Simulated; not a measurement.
Rigid (110) slab of AlAs, space group F-43m (No. 216):

```yaml
crystal:
  lattice:
    - [4.01255, 0.00000, 0.00000]
    - [0.00000, 5.67460, 0.00000]
    - [0.00000, 0.00000, 23.01882]
  atoms:
    - { symbol: Al, position: [0.50000, 0.50000, 0.36926] }
    - { symbol: As, position: [0.00000, 0.25000, 0.36926] }
    - { symbol: Al, position: [0.00000, 0.00000, 0.45642] }
    - { symbol: As, position: [0.50000, 0.75000, 0.45642] }
    - { symbol: Al, position: [0.50000, 0.50240, 0.54751] }
    - { symbol: As, position: [0.00000, 0.25488, 0.54387] }
    - { symbol: Al, position: [0.00000, 0.92562, 0.60966] }
    - { symbol: As, position: [0.50000, 0.71922, 0.63975] }
```

Theory: DFT PBEsol, scalar-relativistic, plane waves, PAW. Cutoff 420 eV; k points 7×5×1 on the computed 9-atom cell (Γ-centred); Gaussian smearing, width 0.05 eV; collinear spin from starting moments 0 0 0 0 0 0 0 0 1 μB. The cell repeats along c with a dipole correction in the vacuum.

An adatom of Br is held over the places (i/4, j/4) of the 1×1 surface cell, counted from the highest atom (As), and only its height relaxes; one adatom per 22.8 Å².

Heights over the highest slab atom in Å:

```
i j=0   j=1   j=2   j=3
0  2.45  2.14  0.67  2.00
1  2.29  1.86  0.97  1.80
2  2.08  1.80  1.09  1.39
3  2.29  1.86  0.97  1.80
```

Question: Among these places, where is the adatom most and least stable, and how far apart in energy?

Answer: Lowest at (i, j) = (2, 2); highest at (0, 1), 0.87 eV above. All energies in eV:

| i | j=0 | j=1 | j=2 | j=3 |
| --- | --- | --- | --- | --- |
| 0 | 0.78 | 0.87 | 0.16 | 0.64 |
| 1 | 0.73 | 0.44 | 0.10 | 0.60 |
| 2 | 0.85 | 0.36 | 0.00 | 0.66 |
| 3 | 0.73 | 0.44 | 0.10 | 0.60 |

Wall time of the runs, where recorded: PBEsol cell relaxation (2 atoms), 11 s on one thread of Intel Xeon Platinum 8375C (Ice Lake); PBEsol relaxation (13 runs, 8 to 9 atoms), 21 s to 2.9 min each on 4 threads of Intel Xeon 6975P-C (Granite Rapids). Launch command of the longest: `dft run input.yaml --threads 4 --pin off --max-ram 10240MiB --backend cpu --events-out ev --progress --plain --runs-dir out`. The times give a sense of scale, and aren't a controlled comparison. The hosts were shared, so the times are rough. The program was a development build.
